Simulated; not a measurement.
A plane-wave DFT run (scalar-relativistic PAW potentials unless the input names others): input and command.

```yaml
crystal:
  lattice:
    - [-3.6578411923, 0.0, 0.0]
    - [-1.8289205962, -3.1677833955, 0.0]
    - [-0.7315682385, 0.0, 16.2097551096]
  atoms:
    - { symbol: Ga, position: [0.1695719321, 0.3333333333, 0.818807006], spin: 2.0 }
    - { symbol: Ga, position: [0.6304280679, 0.6666666667, 0.181192994] }
    - { symbol: Ga, position: [0.6003921912, 0.6666666667, 0.3313723775] }
    - { symbol: Ga, position: [0.1996078088, 0.3333333333, 0.6686276225] }
    - { symbol: Se, position: [0.4879372351, 0.6666666667, 0.8936471576] }
    - { symbol: Se, position: [0.3120627649, 0.3333333333, 0.1063528424] }
    - { symbol: S, position: [0.254183307, 0.3333333333, 0.3957501319] }
    - { symbol: S, position: [0.545816693, 0.6666666667, 0.6042498681] }
basis:
  ecutwfc: 420
kpoints:
  mp_grid: { grid: [8, 8, 2] }
hamiltonian:
  xc: pbesol
scf:
  occupations: { method: gaussian, width: 0.05 }
  max_iter: 75
output:
  forces: true
  eigenvalues: true
  stress: true
```

```bash
dft run input.yaml --threads 2 --pin off --max-ram 5120MiB --backend cpu --events-out ev --progress --plain --runs-dir out
```

**Question.** Will this input run?

**Answer.** The program refuses it, because of a moment without spin polarisation (crystal.atoms[0].spin: not typed → 2.0). Without that key it is accepted.

Abridged log:
```
Error: inconsistent input (magnetization.spin_polarized): false but per-atom `spin:`, `per_species`, `initial_magnetization`, `magnetic_field`, or `spin_locking` is set
```